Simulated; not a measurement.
## Stress against strain in SnS2

```xyz
3
Lattice="3.5983 0.0000 0.0000 -1.7992 3.1162 0.0000 0.0000 0.0000 5.4940" Properties=species:S:1:pos:R:3 pbc="T T T"
Sn    0.0000    0.0000    0.0000
S     1.7992    1.0387    1.4499
S     0.0000    2.0775    4.0441
```

Atoms are numbered in the order listed.

Conventional cell: a = 3.598 Å, b = 3.598 Å, c = 5.494 Å, α = 90.00°, β = 90.00°, γ = 120.00°. Around Sn (atom 1) lie 6 S at 2.53 Å. S (atom 2) has 3 Sn at 2.53 Å as nearest neighbours.

The geometry is COD entry 7038081, unchecked; take it as a test cell.

No spin–orbit coupling, which matters for the heavy atoms here.

Theory: DFT, PBE, all-electron LAPW, scalar-relativistic.

Settings: a Γ-centred 10×10×6 k mesh, Fermi–Dirac smearing of 0.01 eV, basis error target 1 meV/atom, no spin polarisation.

The strain is applied along the Cartesian axes of the cell as listed (the other components stay zero). Fractional coordinates are held (clamped ions).

σ is the change of stress from the unstrained cell, whose pressure is 9.20 GPa (positive in compression); in σ tension is positive, so slopes are stress–strain coefficients at that pressure.

Only quantities that a quadratic follows smoothly over the whole series are listed; rougher ones are left out.

```tsv
εxx = εyy	σzz (GPa)	σxx (GPa)
-0.0300	-6.20	-9.18
-0.0200	-3.93	-5.83
-0.0100	-1.87	-2.78
0.0000	0.00	0.00
0.0100	1.69	2.53
0.0300	4.61	6.92
```

Question: Fit the series and read off the stiffness at zero strain.

Answer: Least-squares fits y = p0 + p1 x + p2 x² to the rows give σzz (GPa): p1 = 180, p2 = -880; σxx (GPa): p1 = 268, p2 = -1300. So C13 + C23 = 180 GPa and C11 + C12 = 268 GPa, for these axes.

Question: One run, at εxx = εyy = 0.0200, is withheld. Predict its row.

Answer: The fits give 3.25, 4.86; the run gave 3.23, 4.83.

Timing: 7 timed runs behind this (inputs of 3 atoms) took 20 to 45 s of wall time each (median 21 s), on one thread of Intel Xeon 6975P-C (Granite Rapids) or Intel Xeon Platinum 8488C (Sapphire Rapids), where recorded. Launch command of the longest: `dft run input.yaml --threads 1 --pin off --max-ram 3072MiB --backend cpu --events-out ev --progress --plain --runs-dir out`. Some hosts were shared, so the times are rough. The program was a development build.
